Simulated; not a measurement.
# Straining Zr$_{2}$Ni

The calculation used DFT PBEsol, scalar-relativistic, plane waves, PAW. Run with 420 eV cutoff, 6×6×8 k-mesh, Gaussian smearing of 0.10 eV, no spin polarisation.

The relaxed crystal:

```yaml
crystal:
  lattice:
    - [6.42128, 0.00000, 0.00000]
    - [0.00000, 6.42128, 0.00000]
    - [0.00000, 0.00000, 5.14745]
  atoms:
    - { symbol: Zr, position: [0.16311, 0.66311, 0.00000] }
    - { symbol: Zr, position: [0.83689, 0.66311, 0.50000] }
    - { symbol: Zr, position: [0.83689, 0.33689, 0.00000] }
    - { symbol: Zr, position: [0.16311, 0.33689, 0.50000] }
    - { symbol: Zr, position: [0.66311, 0.16311, 0.50000] }
    - { symbol: Zr, position: [0.33689, 0.16311, 0.00000] }
    - { symbol: Zr, position: [0.33689, 0.83689, 0.50000] }
    - { symbol: Zr, position: [0.66311, 0.83689, 0.00000] }
    - { symbol: Ni, position: [0.00000, 0.00000, 0.25000] }
    - { symbol: Ni, position: [0.00000, 0.00000, 0.75000] }
    - { symbol: Ni, position: [0.50000, 0.50000, 0.75000] }
    - { symbol: Ni, position: [0.50000, 0.50000, 0.25000] }
```

Deformation: shear that moves c along a by the strain times its height over the a-b plane, the cell held and the atoms relaxed, all within the symmetry that the strain leaves. Energies are extrapolated to zero smearing. Stress is positive in compression, on the Cartesian axes of the cell above.

```json
{"strain (%)": "+0.0", "ΔE (meV/atom)": "0.0", "a (Å)": "6.421", "b (Å)": "6.421", "c (Å)": "5.147", "σxx (GPa)": "-0.01", "σyy (GPa)": "-0.01", "σzz (GPa)": "-0.07", "σyz (GPa)": "0.00", "σxz (GPa)": "0.00", "σxy (GPa)": "0.00"}
{"strain (%)": "+1.0", "ΔE (meV/atom)": "0.2", "a (Å)": "6.421", "b (Å)": "6.421", "c (Å)": "5.148", "σxx (GPa)": "-0.01", "σyy (GPa)": "0.01", "σzz (GPa)": "-0.10", "σyz (GPa)": "0.00", "σxz (GPa)": "-0.30", "σxy (GPa)": "0.00"}
{"strain (%)": "+2.0", "ΔE (meV/atom)": "0.7", "a (Å)": "6.421", "b (Å)": "6.421", "c (Å)": "5.148", "σxx (GPa)": "0.01", "σyy (GPa)": "0.06", "σzz (GPa)": "-0.10", "σyz (GPa)": "0.00", "σxz (GPa)": "-0.60", "σxy (GPa)": "0.00"}
```

Wall-clock times with 12 atoms in the input, where recorded: PBEsol single point, 51 s; PBEsol relaxation (2 runs), 6.3 to 6.5 min each. They ran on one thread of Arm Neoverse V2. Launch command: `dft run input.yaml --threads 1 --pin off --max-ram 2560MiB --backend cpu --events-out ev --progress --plain --runs-dir out`. Each time covers all that its run computed. The hosts were shared with other jobs. The program was a development build.
